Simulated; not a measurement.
Crystal: LaSi3Ir.

```
Ir La Si
1.0
    -2.13900    2.13900    4.91500
     2.13900   -2.13900    4.91500
     2.13900    2.13900   -4.91500
Ir La Si
1 1 3
Direct
  0.65530 0.65530 0.00000
  0.00000 0.00000 0.00000
  0.41120 0.41120 0.00000
  0.26150 0.76150 0.50000
  0.76150 0.26150 0.50000
```

Program: an electronic-structure code. Alike in all runs: task band structure; potentials or basis built-in PAW; cell as given; cutoff (eV) 420; smearing fermi-dirac 0.05 eV.

Problem. Order these runs on this cell by their pressure, lowest first.
A. level LDA; spin off; k mesh 9 × 9 × 9
B. level PBE; spin SOC, no magnetisation; k mesh 7 × 7 × 7
C. level PBEsol; spin off; k mesh 9 × 9 × 9

Solution. A (-4.0 GPa), C (-1.6 GPa), B (2.3 GPa).

Caveats: the PAW data sets come from PBE, with cores solved anew for the run's functional, which leaves a small shift of forces and pressure (some runs).

Timing: 3 timed runs behind this (inputs of 5 atoms) took 10 to 60 s of wall time each, on 2 threads of Intel Xeon 6975P-C (Granite Rapids). The hosts were shared, so the times are rough. The program was a development build.
